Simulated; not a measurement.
How much does the functional matter for the cell of SbPt?

The starting cell is an entry of the Crystallography Open Database (1962):

```xyz
4
Lattice="4.1200 0.0000 0.0000 -2.0600 3.5680 0.0000 0.0000 0.0000 5.4700" Properties=species:S:1:pos:R:3 pbc="T T T"
Sb    0.0000    2.3787    1.3675
Sb    2.0600    1.1893    4.1025
Pt    0.0000    0.0000    0.0000
Pt    0.0000    0.0000    2.7350
```

Atoms and cell were relaxed at zero pressure with plane-wave PAW DFT (one set of PAW datasets, made under PBE, for all functionals; 420 eV, r2SCAN 500 eV; 9×9×6 Γ-centred mesh, fermi-dirac occupations of width 0.100 eV; no spin polarisation, no spin-orbit coupling, no dispersion correction), keeping the symmetry (P6_3/mmc, No. 194).

**Question.** What cells and energies do LDA, PBEsol, PBE, r2SCAN give?

**Answer.** The relaxed conventional cells:

```json
{"functional": "LDA", "a (Å)": "4.140", "c (Å)": "5.444", "volume (Å³/atom)": "20.20", "formation energy (eV/atom)": "-0.414"}
{"functional": "PBEsol", "a (Å)": "4.167", "c (Å)": "5.478", "volume (Å³/atom)": "20.60", "formation energy (eV/atom)": "-0.413"}
{"functional": "PBE", "a (Å)": "4.224", "c (Å)": "5.559", "volume (Å³/atom)": "21.48", "formation energy (eV/atom)": "-0.402"}
{"functional": "r2SCAN", "a (Å)": "4.177", "c (Å)": "5.533", "volume (Å³/atom)": "20.90", "formation energy (eV/atom)": "-0.429"}
{"functional": "the entry", "a (Å)": "4.120", "c (Å)": "5.470", "volume (Å³/atom)": "20.10", "formation energy (eV/atom)": "–"}
```

LDA gives the smallest volume and PBE the largest, 6.3 % more, the usual order, since LDA overbinds and PBE's gradient terms loosen the lattice. Against the entry's volume: LDA +0.5 %, PBEsol +2.5 %, PBE +6.8 %, r2SCAN +4.0 %. No verdict is drawn from this: the entry is old or was flagged in a check, so the entry may be off as well as the functionals. The formation energies span 0.03 eV an atom, lowest under r2SCAN.

Caveats: each relaxation keeps the start's symmetry, so a distorted cell may lie lower; computed cells are at 0 K with fixed nuclei, while the entry holds thermal expansion, often some tenths of a per cent in volume and more in soft crystals; no spin-orbit coupling, which moves formation energies of heavy elements; formation energies are at zero smearing against the elements' usual phases under the same functional, gases as free molecules, uncorrected.

Cost: 5 timed runs behind this (inputs of 4 atoms) took 6.1 to 14 s of wall time each (median 7.2 s), on 2 threads of AMD EPYC 9R45 (Zen 5). Launch command: `dft run input.yaml --threads 2 --pin off --max-ram 5632MiB --backend cpu --events-out ev --progress --plain --runs-dir out`. The hosts were shared with other jobs. The program was a development build.
